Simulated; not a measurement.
This script for the program's Python interface starts 5 runs on LiAu, space group R-3m. What input does the engine get in each?

Script `kconv_liau.py`:
```python
import csv

import dft as az


def main() -> None:
    structure = (
        az.Lattice.from_parameters(4.593444, 4.593444, 4.593444, alpha=37.53374, beta=37.53374, gamma=37.53374)
        .atom("Li", (0.5, 0.5, 0.5))
        .atom("Au", (0.0, 0.0, 0.0))
    )

    setup = (
        structure.calculation()
        .functional(az.Functional.LDA)
        .pseudopotentials("paw")
        .occupations("methfessel_paxton", width=0.15)
        .stress()
    )

    rows = []
    for value in [0.9, 0.7, 0.55, 0.45, 0.35]:
        report = setup.kpoints(spacing=value).run(threads=1, backend="cpu").report
        rows.append((value, report["free_energy_ev"] / len(report["lattice"]["sites"]), report["n_iterations"], sum(report["stress_gpa"][i][i] for i in range(3)) / 3, report["n_kpoints"]))

    with open("kconv.csv", "w", newline="") as handle:
        writer = csv.writer(handle)
        writer.writerow(["spacing (1/A)", "F/atom (eV)", "iterations", "P (GPa)", "k-points"])
        writer.writerows([round(v, 5) if isinstance(v, float) else v for v in row] for row in rows)

    for row in rows[:-1]:
        shift = 1000 * (row[1] - rows[-1][1])
        print(f"{row[0]}: {shift:+.2f} meV/atom" + ("  (within 5 meV)" if abs(shift) < 5 else ""))


if __name__ == "__main__":
    main()
```

Run 1:
```yaml
crystal:
  lattice:
    a: 4.593444
    b: 4.593444
    c: 4.593444
    alpha: 37.53374
    beta: 37.53374
    gamma: 37.53374
  atoms:
    - { symbol: Li, position: [0.5, 0.5, 0.5] }
    - { symbol: Au, position: [0.0, 0.0, 0.0] }
kpoints:
  mp_grid:
    kspacing: 0.9
hamiltonian:
  xc: lda
  pseudopotentials:
    kind: paw
scf:
  occupations:
    method: methfessel_paxton
    width: 0.15
output:
  stress: true
```

Run 2, against run 1:
```diff
-    kspacing: 0.9
+    kspacing: 0.7
```

Run 3, against run 1:
```diff
-    kspacing: 0.9
+    kspacing: 0.55
```

Run 4, against run 1:
```diff
-    kspacing: 0.9
+    kspacing: 0.45
```

Run 5, against run 1:
```diff
-    kspacing: 0.9
+    kspacing: 0.35
```

`python kconv_liau.py` gives:
```text
DeckWarning: basis.ecutwfc = 420 eV, auto-derived from the records' recommended cutoffs: set by Li (normal level)
0.9: -232.11 meV/atom
0.7: +117.47 meV/atom
0.55: -47.32 meV/atom
0.45: +31.12 meV/atom
```
(Warnings from the package without file and line.)

What to keep in mind:
- Pressure is positive in compression.
- Spin-orbit coupling, which matters for elements this heavy, is left out.
- At these settings the cell as given stands under about -6 GPa, so it isn't at this functional's equilibrium volume.
- This cell is a computed structure, which may not be the phase found in nature.
- Shifts are counted from the finest mesh, which is itself no proven limit.
- Hardware and time: 4.2 s on 1 thread of Arm Neoverse V2, with other jobs on the host, peak memory 0.36 GiB.
